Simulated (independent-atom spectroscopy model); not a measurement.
Line intensities are computed for a thin foil, without absorption or detector efficiency. Only a fixed set of main lines is modelled (Kα, Kβ; from Sc Lℓ, Lη, Lα, Lβ1-4,6,15, Lγ1-3; from Gd Mα and Mβ, which are rough), and Siegbahn partners within 80 eV are merged at their weighted mean. Lines under 0.5 % are left out. Conditions: 200 keV beam, spectrum up to 20 keV.

**Question.** Which composition gives this spectrum?

```tsv
energy (keV)	relative intensity
0.183	19.5
0.525	100.0
1.582	1.4
1.649	0.50
1.806	34.0
1.872	14.6
1.943	2.0
3.045	1.2
3.443	31.8
3.663	13.4
3.734	5.6
3.905	3.8
4.132	1.6
4.376	1.1
14.142	19.9
15.832	3.1
```

In this model the signal per atom, relative to the largest, is 0.287 for the peak at 0.183, 0.490 for the peak at 0.525, 1.00 for the peak at 1.806, 0.934 for the peak at 3.443.

A. SrSnB₂O₆
B. Sr₂Sn₂BO₆
C. Sr₂Sn₂BO₄
D. Sr₂Sn₂B₃O₁₂

**Answer.** A. Assignments: 0.183 B Kα1,2, 0.525 O Kα1,2, 1.582 Sr Lℓ, 1.649 Sr Lη, 1.806 Sr Lα1,2, 1.872 Sr Lβ1, 1.943 Sr Lβ3,4, 3.045 Sn Lℓ, 3.443 Sn Lα1,2, 3.663 Sn Lβ1, 3.734 Sn Lβ3,4, 3.905 Sn Lβ2,15, 4.132 Sn Lγ1, 4.376 Sn Lγ2,3, 14.142 Sr Kα1,2, 15.832 Sr Kβ1,3. Intensity over signal per atom gives B 19.5/0.287 ≈ 68, O 100.0/0.490 ≈ 200, Sr 34.0/1.00 ≈ 34, Sn 31.8/0.934 ≈ 34, in the ratio 2 : 6 : 1 : 1.
